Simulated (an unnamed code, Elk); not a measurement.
## ScS: near-edge spectrum at the Sc L2,3 edge

```
Sc S
1.0
     0.00000    2.58300    2.58300
     2.58300    0.00000    2.58300
     2.58300    2.58300    0.00000
Sc S
1 1
Direct
  0.50000 0.50000 0.50000
  0.00000 0.00000 0.00000
```

Atoms are numbered in the order listed.

The cell is COD entry 1539525, as deposited and not checked against the literature; nothing was relaxed.

Spin polarisation is left out, and whether a magnetic state lies lower isn't shown here.

Computed with DFT, PBE, all-electron APW+lo, Dirac cores, scalar-relativistic bands with second-variational spin-orbit coupling in Elk 11.2.3 with local patches.

The runs use a Γ-centred 8×8×8 k mesh, Fermi–Dirac smearing of 0.272 eV, R·Kmax = 8 on the mean sphere radius, lmax = 10, no spin polarisation; Elk's stock basis has no local orbital for empty d or f shells, so empty levels can lie too high; the unnamed code's LAPW agrees with Elk's plain run of this crystal in finding no gap (where the two part, Elk's levels and gaps are left out); second-variational spin–orbit splittings of p shells run somewhat low.

The Sc 2p shell is put among the bands by a local orbital, and Im ε is summed over dipole transitions between independent particles: no core hole and no many-body shifts, Lorentzian width 0.27 eV, then smoothed by a Gaussian of σ = 0.45 eV. The mean is that of the xx, yy and zz components. Energies count from the threshold (the core level to the lowest empty state), 382 eV on the Kohn–Sham scale; measured edges lie higher. Transitions from the deeper spin–orbit partner start 4.6 eV higher, and overlap the range shown. Heights depend on the basis, and the smearing of the occupations adds weight just under the threshold. Peak positions grow less certain, by 1 to 2 eV, past some 12 eV over an onset, and fine ripples come from the finite k mesh.

Intensity scaled to 100 at the maximum of the mean:

| E − threshold (eV) | mean |
| --- | --- |
| -1.4 | 4 |
| -0.6 | 9 |
| 0.2 | 25 |
| 1.0 | 58 |
| 1.8 | 95 |
| 2.6 | 86 |
| 3.4 | 51 |
| 4.2 | 32 |
| 5.0 | 33 |
| 5.8 | 45 |
| 6.6 | 60 |
| 7.4 | 56 |
| 8.2 | 45 |
| 9.0 | 32 |
| 9.8 | 20 |
| 10.6 | 16 |
| 11.4 | 17 |
| 12.2 | 19 |
| 13.0 | 20 |
| 13.7 | 17 |
| 14.5 | 15 |
| 15.3 | 14 |
| 16.1 | 13 |
| 16.9 | 15 |
| 17.7 | 14 |

Q: List the distinct peaks of the mean spectrum (prominence of 5 units or more within this range), on the full energy grid.

A: 2.1 eV (100), 6.8 eV (61).

Wall times with 2 atoms in the input: unnamed code, 19 s, on one thread (processor not recorded). The unnamed code was a development build.
